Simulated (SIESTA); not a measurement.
DyClO:

```
Dy Cl O
1.0
     3.91019    0.00000    0.00000
     0.00000    3.91019    0.00000
     0.00000    0.00000    6.72364
Dy Cl O
2 2 2
Cartesian
  1.9551 0.0000 5.6017
  0.0000 1.9551 1.1219
  1.9551 0.0000 2.5028
  0.0000 1.9551 4.2209
  1.9551 1.9551 0.0000
  0.0000 0.0000 0.0000
```

The cell is a database's computed one.

Base run:

- Program: SIESTA 5.4.2
- Functional: PBE
- Potentials or basis: PseudoDojo 0.4 standard with PseudoDojo 3+ lanthanides (4f in the core) (PBE files)
- Basis: DZ (energy shift 0.002 Ry)
- Grid cutoff: 800 Ry
- Energy shift: 0.002 Ry
- k mesh: 7 × 7 × 4
- Occupations: fermi-dirac, width 0.05 eV
- Spin: collinear spin, ferromagnetic start
- Starting moments: [5.0, 5.0, 0.0, 0.0, 0.0, 0.0] μB

Its results: band gap on the k mesh 5.44 eV, direct; pressure 0.2 GPa; net moment 0.00 μB per cell; largest force 0.117 eV/Å.

The run is repeated on the same cell with these changes: basis from DZ (energy shift 0.002 Ry) to SZ (energy shift 0.002 Ry). What comes out?

Band gap on the k mesh 4.67 eV, indirect (least direct gap 4.68 eV); pressure -1.5 GPa; net moment 0.00 μB per cell; largest force 0.233 eV/Å.

Caveats: the basis has no polarisation orbitals; the magnetic or orbital state may not be the lowest; spin-orbit coupling is left out, which moves the levels of the heavy elements; the 4f electrons are frozen in the core as for a trivalent ion, so they carry no moment and show no levels; the basis of atomic orbitals isn't converged, which shifts pressures, moduli and gaps; semicore shells carry a single zeta, which can move pressures by several GPa and volumes by a few percent (some runs); short orbitals over semicore shells can move pressures by several GPa (some runs).

Of two timed runs behind this (PBE band structure; inputs of 6 atoms), the shorter needed 1.8 min of wall time and the longer 2.8 min, on one thread of Arm Neoverse V1 or Arm Neoverse V2. Launch command of the longer: `siesta < DyClO.fdf > DyClO.out 2>&1`. The hosts were shared, so the times are rough.
